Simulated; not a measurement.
**BeCo: computed properties**

Theory: DFT PBEsol, scalar-relativistic, plane waves, PAW.

Plane waves to 420 eV, a k mesh through Γ of 16×16×16 on the computed 2-atom cell and Gaussian smearing (0.10 eV); collinear spin from starting moments 0 0.46 μB.

The structure is relaxed at this level of theory with its symmetry kept. Whether it is the stable form of this composition wasn't checked.

```xyz
2
Lattice="2.5659 0.0000 0.0000 0.0000 2.5659 0.0000 0.0000 0.0000 2.5659" Properties=species:S:1:pos:R:3 pbc="T T T"
Be    0.0000    0.0000    0.0000
Co    1.2829    1.2829    1.2829
```

```
Space group                                                       : Pm-3m (No. 221)
Volume per atom                                                   : 8.45 Å³
Formation energy from the elements' standard states (uncorrected) : -0.322 eV/atom
Kohn–Sham band gap                                                : none (metal)
Density of states at the Fermi level                              : 1.76 states/eV per cell
Löwdin character within 0.5 eV of the Fermi level                 : Co 3d 90 %, unprojected 5 %
Bulk modulus                                                      : 214 GPa
Its pressure derivative                                           : 4.1
Bader charges (e)                                                 : Be (1 in the cell) 1.47, Co (1 in the cell) -1.47
Total moment                                                      : 0.39 μB per cell
Site moments (μB; atoms counted from 1 over the whole cell)       : Co (atom 2) 0.41
```

Only this magnetic start was tried.

Run times: 8 of the runs behind this (inputs of 2 atoms) took 5.5 to 40 s of wall time each (median 9.8 s), on one thread of Arm Neoverse V1 (where recorded). For example: PBEsol single point (4 runs), 9.2 to 10 s each; PBEsol cell relaxation, 22 s. This isn't a like-for-like benchmark. Some hosts were shared, so the times are rough. The program was a development build.
